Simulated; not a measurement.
Crystal: EuCd2P2.

```
CELL_PARAMETERS angstrom
4.33973 0.00000 0.00000
-2.16986 3.75832 0.00000
0.00000 0.00000 7.13262
ATOMIC_POSITIONS crystal
Eu 0.00000 0.00000 0.00000
Cd 0.33333 0.66667 0.63841
Cd 0.66667 0.33333 0.36159
P 0.33333 0.66667 0.24703
P 0.66667 0.33333 0.75297
```

The cell is a database's computed one.

Base run:

| Property | Result |
| --- | --- |
| Program | unnamed code |
| Functional | PBEsol |
| Potentials or basis | built-in PAW |
| Cutoff | 420 eV |
| Density cutoff | 1680 eV |
| k mesh | 7 × 7 × 4 |
| Occupations | fermi-dirac, width 0.05 eV |
| Spin | collinear spin, ferromagnetic start |
| Starting moments | [7.0, 0.0, 0.0, 0.0, 0.0] μB |
| Hubbard terms | Eu f U = 3 eV |

Its results: band gap on the k mesh 0.05 eV, direct; pressure -2.5 GPa; net moment 7.00 μB per cell; site moments Eu +6.84; Cd -0.00; P -0.03 μB; largest force 0.033 eV/Å.

After a change of settings the same cell gave: band gap on the k mesh none (metal or under the smearing width); pressure -2.9 GPa; net moment 6.97 μB per cell; site moments Eu +6.76; Cd +0.00; P -0.02 μB; largest force 0.064 eV/Å. Which change was it?
A. hubbard terms from Eu f U = 3 eV to Eu f U = 6 eV
B. hubbard terms from Eu f U = 3 eV to none; hubbard projectors from ortho-atomic (the default) to none
C. functional from PBEsol to r2SCAN; cutoff from 420 eV to 500 eV; density cutoff from 1680 eV to 2000 eV; hubbard terms from Eu f U = 3 eV to none; hubbard projectors from ortho-atomic (the default) to none
D. functional from PBEsol to BLYP; hubbard terms from Eu f U = 3 eV to none; hubbard projectors from ortho-atomic (the default) to none

B.

The U term pushes filled and empty states of the shell apart.

Caveats: spin-orbit coupling is left out, which moves the levels of the heavy elements; a cell with one magnetic atom can't hold antiferromagnetic order, which such compounds often take; the PAW data sets come from PBE, with cores solved anew for the run's functional, which leaves a small shift of forces and pressure; the density of states is complete only up to the lowest level of the last band computed; the magnetic or orbital state may not be the lowest (some runs); odd divisions of the mesh miss points on the zone boundary, where band edges often lie, so the gap on the mesh can be too wide (some runs); without U or exact exchange the f levels are misplaced, which can close gaps and shift moments and volumes (some runs).

Not every run made on this cell is shown here.

Cost: 11 timed runs behind this (inputs of 5 atoms) needed 20 to 78 s of wall time each (median 28 s), on 2 threads of various AMD EPYC and Intel Xeon processors. Among them: LDA band structure, 21 s; BLYP band structure, 21 s; r2SCAN band structure, 78 s. Launch command: `dft run input.yaml --threads 2 --pin off --max-ram 5632MiB --backend cpu --events-out ev --progress --plain --runs-dir out`. Each time covers all that its run computed. The hosts were shared with other jobs. The program was a development build.
